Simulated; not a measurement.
The system is KNiF3.

```
CELL_PARAMETERS angstrom
4.00000 0.00000 0.00000
0.00000 4.00000 0.00000
0.00000 0.00000 4.00000
ATOMIC_POSITIONS crystal
Ni 0.50000 0.50000 0.50000
K 0.00000 0.00000 0.00000
F 0.50000 0.00000 0.50000
F 0.00000 0.50000 0.50000
F 0.50000 0.50000 0.00000
```

Base run:

| Item | Value |
| --- | --- |
| Program | unnamed code |
| Functional | r2SCAN |
| Potentials or basis | all-electron LAPW, scalar-relativistic |
| Cutoff | 393 eV (chosen from the basis error) |
| Basis error allowed | 0.002 eV/atom |
| k mesh | 7 × 7 × 7 |
| Occupations | fermi-dirac, width 0.05 eV |
| Spin | collinear spin, ferromagnetic start |
| Starting moments | [1.0, 0.0, 0.0, 0.0, 0.0] μB |

Its results: pressure 0.5 GPa; net moment 2.00 μB per cell; site moments Ni +1.80; K -0.00; F +0.06 μB.

After a change of settings the same cell gave: pressure -5.5 GPa; net moment 1.92 μB per cell; site moments Ni +1.65; K -0.00; F +0.09 μB. Which change was it?
A. functional from r2SCAN to PBEsol
B. functional from r2SCAN to LDA
C. functional from r2SCAN to PBEsol; basis error allowed from 0.002 eV/atom to 0.001 eV/atom

B.

Caveats: a cell with one magnetic atom can't hold antiferromagnetic order, which such compounds often take.

The runs don't all hold the same shells in valence.

Wall times with 5 atoms in the input: PBEsol single point, 33 s; PBEsol band structure, 38 s; LDA band structure, 46 s; r2SCAN band structure, 67 s. They ran on 4 threads of Intel Xeon at 2.5 GHz (Skylake/Cascade Lake). Each time covers all that its run computed. The hosts were shared, and the program was a development build.
